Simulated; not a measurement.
**MgO2 (Pa-3): the band gap by level of theory**

All numbers come from a plane-wave code. The values are computed, spin-unpolarised, and not measurements.

The cell is MgO2 (Pa-3) from a database of computed structures; cell and atoms were relaxed with r2SCAN. The symmetry is Pa-3 (No. 205, cubic); a = 4.834 Å in the conventional setting, 9.41 Å³ an atom. Around Mg lie 6 O at 2.08 Å; around O lie 1 O at 1.49 Å and 3 Mg at 2.08 Å.

Band edges at fixed r2SCAN geometry:
```
   level  k mesh  gap (eV)      kind                               edges  least direct gap (eV)       rough cost
     LDA   6×6×6      3.84  indirect  Γ–X (0.04) → (0.229, 0.234, 0.234)                   3.97  18 core-seconds
  r2SCAN   6×6×6      4.69  indirect           Γ → (0.229, 0.234, 0.234)                   4.82  40 core-seconds
   HSE06   4×4×4      6.35  indirect           Γ → (0.229, 0.234, 0.234)                   6.49  12 core-minutes
DDH-PBE0   4×4×4      8.16  indirect           Γ → (0.229, 0.234, 0.234)                   8.30  14 core-minutes
    PBE0   4×4×4      7.14  indirect           Γ → (0.229, 0.234, 0.234)                   7.27  12 core-minutes
```
Wave cutoffs: 420 eV, 500 eV (r2SCAN).
Points off the special ones are mesh points or PBE's searched band edges, reused at the other levels. PBE's own run along the path (4.03 eV) came before the search for the edges and missed one, so it isn't listed.
Costs come from shared machines and give only the order. The runs had 4 threads of Intel(R) Xeon(R) Processor @ 2.50GHz (Skylake/Cascade Lake) (shared host).

HSE06 gives an indirect gap of 6.35 eV, from Γ to k = (0.229, 0.234, 0.234); the least direct gap is 6.49 eV at Γ–X (0.80 of the way from Γ).

Among these functionals the gap stays indirect.

r2SCAN (ground state on 4×4×4): ε∞: 2.85 in all directions. Born charges, averaged over directions: Mg +2.04, O -1.02 e. PBE (ground state on 4×4×4): The clamped-ion dielectric constant comes out as 3.01 in all directions. Born charges, averaged over directions: Mg +2.04, O -1.02 e.

On the PBEsol cell (a = 4.841 Å), with PBEsol: The zone-centre optical frequencies run from 216 to 904 cm⁻¹, none imaginary (the rest of the zone wasn't tested). The long-range field leaves the highest mode where it is. The clamped-ion dielectric constant comes out as 3.05 in all directions. With the ions relaxed, ε⁰ is 6.6 in all directions. Born charges, averaged over directions: Mg +2.04, O -1.02 e.

Coordinates of k points refer to the reciprocal vectors of the primitive cell of the runs.

The meshes of the hybrids are coarse, so their gaps aren't converged to the digits shown.
